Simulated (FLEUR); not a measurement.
**RuRh: equation of state with r2SCAN**

RuRh:

```
Rh Ru
1.0
     2.70942    0.00000    0.00000
    -1.35471    2.34642    0.00000
     0.00000    0.00000    4.29837
Rh Ru
1 1
Direct
  0.66667 0.33333 0.00000
  0.00000 0.00000 0.50000
```

The cell comes from a database or a generator and needn't be the stable form of this composition.

```json
{
  "Program": "FLEUR MaX-R8.1 (later development tree)",
  "Task": "equation of state",
  "Functional": "r2SCAN",
  "Potentials or basis": "all-electron",
  "Basis": "FLAPW",
  "Kmax": "4.34 1/bohr",
  "k mesh": "11 × 11 × 6",
  "Occupations": "fermi-dirac, width 0.05 eV",
  "Spin": "no spin polarisation"
}
```

```
Equilibrium volume                        : 13.60 Å³/atom
Bulk modulus at fixed shape and positions : 312 GPa
```

Energy against volume, from the lowest point:
```csv
volume (Å³/atom),energy (meV/atom)
12.843,45.76
13.117,17.75
13.663,0.00
14.210,24.02
14.483,48.79
```

Caveat: the meta-GGA is that of a development version, with a GGA for the radial functions and cores and without core tails; the cell was scaled at fixed shape and fractional positions, which overstates the stiffness of a crystal with free parameters, most of all of layers and chains.
